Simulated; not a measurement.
Be12Fe: do energies and stresses tell the same story?

Level of theory: DFT PBE, scalar-relativistic, plane waves, PAW.

Plane waves to 420 eV, a k mesh through Γ of 10×10×10 on the computed 13-atom cell and Gaussian smearing (0.10 eV); no spin polarisation.

Relaxed cell: I4/mmm, a = 7.141 Å, b = 7.141 Å, c = 4.082 Å, α = 90.00°, β = 90.00°, γ = 90.00°, 13 atoms in the primitive cell. Whether it is the stable form of this composition wasn't checked.

Energies at zero smearing and pressures from the stress tensor, at volumes with shape and atoms relaxed:
| V (Å³/atom) | E − E(first) (meV/atom) | P (GPa) |
| --- | --- | --- |
| 7.046 | 0.00 | 21.02 |
| 7.287 | -26.60 | 14.63 |
| 7.527 | -44.25 | 9.06 |
| 7.767 | -54.11 | 4.21 |
| 8.007 | -57.17 | -0.01 |
| 8.247 | -54.31 | -3.71 |
| 8.488 | -46.26 | -6.94 |
| 8.808 | -28.58 | -10.63 |

Q: Check P = −dE/dV between neighbouring volumes, and get the bulk modulus from the pressures alone.

A: With 1 eV/Å³ = 160.2 GPa:
| middle V (Å³/atom) | −ΔE/ΔV (GPa) | mean P (GPa) |
| --- | --- | --- |
| 7.166 | 17.741 | 17.824 |
| 7.407 | 11.771 | 11.843 |
| 7.647 | 6.576 | 6.638 |
| 7.887 | 2.045 | 2.100 |
| 8.127 | -1.911 | -1.863 |
| 8.368 | -5.367 | -5.326 |
| 8.648 | -8.846 | -8.786 |

The two differ by 0.08 GPa at most. The mean of two end pressures misses the average over a step by about ΔV² P″/12, up to 0.07 GPa here; with that taken off 0.01 GPa remains. Around V = 8.007 Å³/atom, the two neighbours give B = −V ΔP/ΔV = 8.007 × 7.93 / 0.480 = 132.1 GPa, against B0 = 131.8 GPa from the Birch–Murnaghan fit of the energies.

Spin polarisation was left out, and a magnetic state may lie lower.

A ferromagnetic start lost its moments in a first run, so spin was left out; other magnetic orders weren't tried.

Cost: 9 runs of about 8.4 core-minutes in all, on Intel Xeon 6975P-C (Granite Rapids) (shared hosts).